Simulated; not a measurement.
A plane-wave DFT run (scalar-relativistic PAW potentials unless the input names others): input and command.

```yaml
crystal:
  lattice:
    - [5.3018601805, 7.35e-08, 0.0011617482]
    - [-2.6509300266, 4.5915456403, -0.0011617482]
    - [-2.6499830242, 1.5299684123, 4.3112161888]
  atoms:
    - { symbol: La, position: [0.2499262109, 0.7499262109, 0.75] }
    - { symbol: La, position: [0.7500737891, 0.2500737891, 0.25] }
    - { symbol: Ni, position: [0.0, 0.0, 0.0] }
    - { symbol: Ni, position: [0.5, 0.5, 0.5] }
    - { symbol: O, position: [0.24939517, 0.2113891813, 0.7493866838] }
    - { symbol: O, position: [0.7113891813, 0.74939517, 0.7506133162] }
    - { symbol: O, position: [0.7884561666, 0.2884561666, 0.75] }
    - { symbol: O, position: [0.75060483, 0.7886108187, 0.2506133162] }
    - { symbol: O, position: [0.2115438334, 0.7115438334, 0.25] }
    - { symbol: O, position: [0.2886108187, 0.25060483, 0.2493866838] }
basis:
  ecutwfc: 420
kpoints:
  mp_grid: { grid: [9, 9, 8] }
hamiltonian:
  xc: lda
  pseudopotentials: { kind: nc }
scf:
  occupations: { method: gaussian, width: 0.1 }
  max_iter: 75
output:
  forces: true
  eigenvalues: true
  stress: true
magnetization:
  spin_polarized: true
  spin_orbit: true
```

```bash
dft run input.yaml --threads 8 --pin off --max-ram 20480MiB --backend cpu --events-out ev --progress --plain --runs-dir out
```

Question: Will this input run?

Answer: The program refuses it, because of spin-orbit coupling on scalar files and without noncollinear: true (magnetization: not typed → {"spin_polarized": true, "spin_orbit": true}; hamiltonian.pseudopotentials: not typed → {"kind": "nc"}). Without those keys it is accepted.

Abridged log:
```
Error: 2 input errors — fix all and re-run
  1. inconsistent input (magnetization.spin_orbit, magnetization.noncollinear): true requires noncollinear: true — spin–orbit coupling acts on 2-spinor wavefunctions; set both flags
  2. inconsistent input (magnetization.spin_orbit, hamiltonian.pseudopotentials.kind): true requires a fully-relativistic hamiltonian.pseudopotentials.kind (nc_fr or paw_fr), or kind: all_electron without datasets and paw, which then solves Dirac's equation on LAPW. paw_fr resolves this project's PAW files (source: dft) by j as it reads them
```